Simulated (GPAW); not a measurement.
Here is a GPAW 26.7.0 calculation.

run.py

```python
from ase.calculators.mixing import SumCalculator
from ase.filters import FrechetCellFilter
from ase.io import read, write
from ase.optimize import BFGS
from dftd3.ase import DFTD3
from gpaw import GPAW, PW

atoms = read('AlN.xyz')

calc = GPAW(mode=PW(800),
            xc='revPBE',
            kpts={'size': (11, 11, 11), 'gamma': True},
            occupations={'name': 'fermi-dirac', 'width': 0.05},
            nbands=11,
            convergence={'density': 1e-05, 'forces': 0.0001},
            maxiter=150,
            txt='gpaw.txt')
atoms.calc = SumCalculator([calc, DFTD3(method='revpbe', damping='d3bj')])
opt = BFGS(FrechetCellFilter(atoms), trajectory='relax.traj', logfile='-')
done = opt.run(fmax=0.02, steps=60)
calc.write('gs.gpw')
write('result.traj', atoms)
print('Converged:', done)
print('Cell:', atoms.cell.cellpar().round(4))
print('Volume:', round(atoms.get_volume(), 4))
print(atoms.get_scaled_positions().round(5))
```

File AlN.xyz:

```xyz
2
Lattice="0.0000000000 2.0345180000 2.0345180000 2.0345180000 0.0000000000 2.0345180000 2.0345180000 2.0345180000 0.0000000000" Properties=species:S:1:pos:R:3 pbc="T T T"
Al     2.0345180000      2.0345180000      2.0345180000
N      0.0000000000      0.0000000000      0.0000000000
```

Potentials or basis: the program's PAW data sets (release 1.2.1) made for this functional, pw.

Command:

```console
$ OMP_NUM_THREADS=1 python run.py
```

Problem. Predict the dispersion energy per atom.

Solution. -0.675 eV.

Problem. What does it give for the relaxed cell?

Solution. a = 2.846 Å, b = 2.846 Å, c = 2.846 Å, α = 60.00°, β = 60.00°, γ = 60.00°.

Problem. Predict the band gap on the k mesh.

Solution. 4.97 eV, indirect (least direct gap 5.88 eV).

Problem. Estimate the relaxed volume.

Solution. 8.15 Å³/atom.

Final structure:
```yaml
crystal:
  lattice:
    - [0.00000, 2.01246, 2.01246]
    - [2.01246, 0.00000, 2.01246]
    - [2.01246, 2.01246, 0.00000]
  atoms:
    - { symbol: Al, position: [0.50000, 0.50000, 0.50000] }
    - { symbol: N, position: [0.00000, 0.00000, 0.00000] }
```

Caveat: the real-space grid changes only in steps as the cell moves; an odd mesh through Γ misses points on the zone boundary, where band edges often lie. Expect the measured gap to be larger: semilocal functionals such as revPBE lack the derivative discontinuity.

Run time: the revPBE+D3(BJ) cell relaxation behind this (2 atoms in its input) took 21 s on one thread of Arm Neoverse V2. The host was shared, so the time is rough.
